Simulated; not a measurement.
ZrH:

```
Zr H
1.0
     3.24279    0.00000    0.00000
     0.00000    3.24279    0.00000
     0.00000    0.00000    4.94800
Zr H
2 2
Cartesian
  1.6214 0.0000 2.4740
  0.0000 1.6214 0.0000
  0.0000 0.0000 1.2370
  0.0000 0.0000 3.7110
```

```yaml
Program: an electronic-structure code
Task: relaxation of cell and atoms
Functional: PBE
Dispersion: D3(BJ)
Potentials_or_basis: built-in PAW
Cutoff: "420 eV (not typed: the program's choice for these potentials)"
k_mesh: 8 × 8 × 6
Occupations: fermi-dirac, width 0.05 eV
Spin: no spin polarisation
```

At the start: volume 13.01 Å³/atom.

Q: Where does the relaxation end?

A: It ends after 4 steps and the volume is 12.65 Å³/atom (-2.8 %); space group P4_2/mmc (No. 131, to 0.05 Å).

The path:
| step | energy change (eV) | largest force (eV/Å) | volume (Å³) |
| --- | --- | --- | --- |
| 1 | 0.0000 | 0.0000 | 52.03 |
| 2 | -0.0194 | 0.0000 | 50.74 |
| 3 | -0.0196 | 0.0000 | 50.59 |
| 4 | -0.0189 | 0.0000 | 50.59 |

Final structure:
```
Zr H
1.0
     3.18303    0.00000    0.00000
     0.00000    3.18303    0.00000
     0.00000    0.00000    4.99347
Zr H
2 2
Cartesian
  1.5915 0.0000 2.4967
  0.0000 1.5915 0.0000
  0.0000 0.0000 1.2484
  0.0000 0.0000 3.7451
```

Caveat: the plane-wave basis is chosen anew once the cell has moved, so the energies of steps on either side of that aren't comparable; pairwise dispersion overbinds metals, which lowers pressure and volume.

The PBE+D3(BJ) cell relaxation behind this (4 atoms in its input) took 8.8 s of wall time on 2 threads of Arm Neoverse V1, with a peak memory of 0.36 GiB. Launch command: `dft run input.yaml --threads 2 --pin off --max-ram 5632MiB --backend cpu --events-out ev --progress --plain --runs-dir out`. The host was shared, and the program was a development build.
